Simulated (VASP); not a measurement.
The system is ZrP.

```
Zr P
1.0
     3.70871    0.00000    0.00000
    -1.85435    3.21184    0.00000
     0.00000    0.00000   12.56778
Zr P
4 4
Cartesian
  0.0000 2.1412 1.4560
  1.8544 1.0706 7.7399
  1.8544 1.0706 11.1118
  0.0000 2.1412 4.8279
  0.0000 0.0000 0.0000
  0.0000 0.0000 6.2839
  0.0000 2.1412 9.4258
  1.8544 1.0706 3.1419
```

The cell comes from a database or a generator and needn't be the stable form of this composition.

| Item | Value |
| --- | --- |
| Program | VASP 6.6.1 |
| Task | single point |
| Functional | PBE |
| Potentials or basis | VASP PAW PBE potentials, release 64 (Zr_sv, P) |
| Cutoff | 520 eV |
| k mesh | 8 × 8 × 2 |
| Occupations | fermi-dirac, width 0.05 eV |
| Spin | no spin polarisation |

On this cell: pressure -0.1 GPa; largest force 0.079 eV/Å; band gap on the k mesh none (metal or under the smearing width).

The same run follows on a disturbed copy (atoms moved at random, drawn with an rms of 0.05 Å):

```
Zr P
1.0
     3.70871    0.00000    0.00000
    -1.85435    3.21184    0.00000
     0.00000    0.00000   12.56778
Zr P
4 4
Cartesian
  -0.0281 2.1889 1.4107
  1.9131 1.0020 7.7049
  1.8217 1.0691 11.1097
  -0.0166 2.1548 4.8641
  -0.0329 -0.0049 0.0018
  0.0087 -0.0516 6.2748
  -0.0004 2.1188 9.4611
  1.8363 1.1126 3.1403
```

What does the disturbed cell give?

The energy (extrapolated to zero smearing) moves by +11.4 meV/atom; pressure 0.3 GPa; largest force 0.810 eV/Å; band gap on the k mesh none (metal or under the smearing width).

Forces on the atoms (eV/Å):
```
Zr   0.005 -0.377  0.699
Zr  -0.515  0.257  0.511
Zr   0.149 -0.131  0.032
Zr   0.180 -0.340 -0.713
P    0.054  0.392 -0.267
P    0.140  0.360  0.220
P    0.002 -0.031 -0.457
P   -0.014 -0.130 -0.025
```

Stress tensor (GPa, compression positive):
```
 0.98 -0.40 -0.40
-0.40 -0.62  0.14
-0.40  0.14  0.41
```

Cost: of two timed runs behind this (PBE single point; inputs of 8 atoms), the shorter took 3.4 min of wall time and the longer 14 min, on one MPI rank of AMD EPYC 7R43 (Zen 3). Launch command: `mpirun -np 1 vasp_std > vasp.out`. The hosts were shared, so the times are rough.
